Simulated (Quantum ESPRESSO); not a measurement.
Crystal: MgTe.

```xyz
2
Lattice="0.0000 2.9724 2.9724 2.9724 0.0000 2.9724 2.9724 2.9724 0.0000" Properties=species:S:1:pos:R:3 pbc="T T T"
Te    2.9724    2.9724    2.9724
Mg    0.0000    0.0000    0.0000
```

The cell comes from a database or a generator and needn't be the stable form of this composition.

Base run:

```yaml
Program: Quantum ESPRESSO 7.5
Functional: LDA
Potentials_or_basis: GBRV 1.5 LDA
Cutoff: 612 eV
Density_cutoff: 4898 eV
k_mesh: 8 × 8 × 8
Occupations: fermi-dirac, width 0.05 eV
Spin: no spin polarisation
```

Its results: band gap on the k mesh 0.30 eV, indirect (least direct gap 2.00 eV); pressure -2.4 GPa.

Q: The run is repeated on the same cell with these changes: functional from LDA to PBEsol; potentials or basis from GBRV 1.5 LDA to GBRV 1.5 PBEsol. What comes out?

A: Band gap on the k mesh 0.37 eV, indirect (least direct gap 2.11 eV); pressure -1.0 GPa.

Caveats: spin-orbit coupling is left out, which moves the levels of the heavy elements.

Wall-clock times with 2 atoms in the input: PBEsol band structure, 26 s; LDA band structure, 27 s. They ran on 2 MPI ranks of Intel Xeon Platinum 8488C (Sapphire Rapids). Each time covers all that its run computed. The hosts were shared with other jobs.
